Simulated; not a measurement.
**NiTe2 (P-3m1): equation of state**

An exercise on one series of results from a longer session: the logs are not shown, and one member is left open.

The COD entry's cell or inner coordinates are ideal or old and differ from later refinements, so a difference from it is no clean test against experiment.

Program: an electronic-structure code. Level of theory: DFT PBE, scalar-relativistic, plane waves, PAW. These are calculated values, not measurements.

The runs add the D3(BJ) dispersion term to the functional named. Spin polarisation is switched off on purpose; where the compound carries moments, volume, stiffness and gap are then not the real material's.

**The starting structure**

It takes space group P-3m1 (No. 164, trigonal). Conventional cell: a = 3.837 Å, b = 3.837 Å, c = 5.136 Å, α = 90.00°, β = 90.00°, γ = 120.00°. Ni (site symmetry -3m) has 6 Te at 2.57 Å as nearest neighbours. Te (site symmetry 3m) is surrounded by 3 Ni at 2.57 Å.

Structure file:

```cif
data_structure
_symmetry_space_group_name_H-M 'P-3m1'
_symmetry_Int_Tables_number 164
_cell_length_a 3.8372
_cell_length_b 3.8372
_cell_length_c 5.1357
_cell_angle_alpha 90.000
_cell_angle_beta 90.000
_cell_angle_gamma 120.000
_cell_volume 65.49
loop_
_atom_site_label
_atom_site_type_symbol
_atom_site_symmetry_multiplicity
_atom_site_Wyckoff_symbol
_atom_site_fract_x
_atom_site_fract_y
_atom_site_fract_z
_atom_site_occupancy
Ni1 Ni 1 a 0.00000 0.00000 0.00000 1
Te1 Te 2 d 0.33333 0.66667 0.25544 1
```

An earlier run at PBE left this cell at 21.830 Å³/atom and 0.00 GPa (10×10×6 mesh).

Volume factors to run: 0.980, 1.020, 0.960, 1.040.

The first run:

Input file input.yaml:

```yaml
crystal:
  lattice:
    - [3.8114888277, 0.0, 0.0]
    - [-1.9057444138, 3.300846151, 0.0]
    - [0.0, 0.0, 5.1012795434]
  atoms:
    - { symbol: Ni, position: [0.0, 0.0, 0.0] }
    - { symbol: Te, position: [0.3333333333, 0.6666666667, 0.2554448676] }
    - { symbol: Te, position: [0.6666666667, 0.3333333333, 0.7445551324] }
basis:
  ecutwfc: 420
  ecutrho_ratio: 4
kpoints:
  mp_grid: { grid: [10, 10, 6] }
hamiltonian:
  xc: pbe
  dispersion: d3bj
scf:
  occupations: { method: gaussian, width: 0.05 }
output:
  forces: true
  stress: true
  eigenvalues: true
relax:
  f_tol: 0.01
  max_steps: 40
  cell: { stress_tol: 0.1, fix: [volume] }
```

Run with:

```
$ dft run input.yaml --threads 1 --pin off --max-ram 2560MiB --backend cpu --events-out ev --progress --plain --runs-dir out
```

Among the steps run: Volume × 0.980; At 1.020 of the relaxed volume; Scaling the volume by 0.960; At 1.040 of the relaxed volume.

One table of the session follows, with a row left open; its other results are not shown here.

```
volume (Å³/atom)  energy (meV/atom)  pressure (GPa)
          20.957               8.14            3.08
          21.393                  ?               ?
          21.830               0.00            0.00
          22.266               1.78           -1.27
          22.703               6.75           -2.33
```

Estimate the missing values for volume (Å³/atom) = 21.393.

Worked estimate for «energy (meV/atom)». A straight line through the neighbours (20.957, 8.14) and (21.830, 0.00) gives 8.14 + (0.00 − 8.14) × (21.393 − 20.957) / (21.830 − 20.957) = 4.07; a parabola fitted to 3 rows on both sides gives 2.12.

As computed: energy (meV/atom): 2.00; pressure (GPa): 1.46. In «energy (meV/atom)» the line misses by +2.07 and the parabola by +0.12.

volume (Å³/atom), energy (meV/atom) and a bar:
```
    20.96        8.1 ##############################
    21.39        2.0 #######
    21.83        0.0 
    22.27        1.8 #######
    22.70        6.8 #########################
```

Limits of these values: Spin–orbit coupling is left out, though the cell holds Te; it can open a gap where p bands cross.

Run times: 5 of the runs behind this (inputs of 3 atoms) took 34 to 62 s of wall time each (median 40 s), on one thread of Arm Neoverse V1. The hosts were shared with other jobs. The program was a development build.
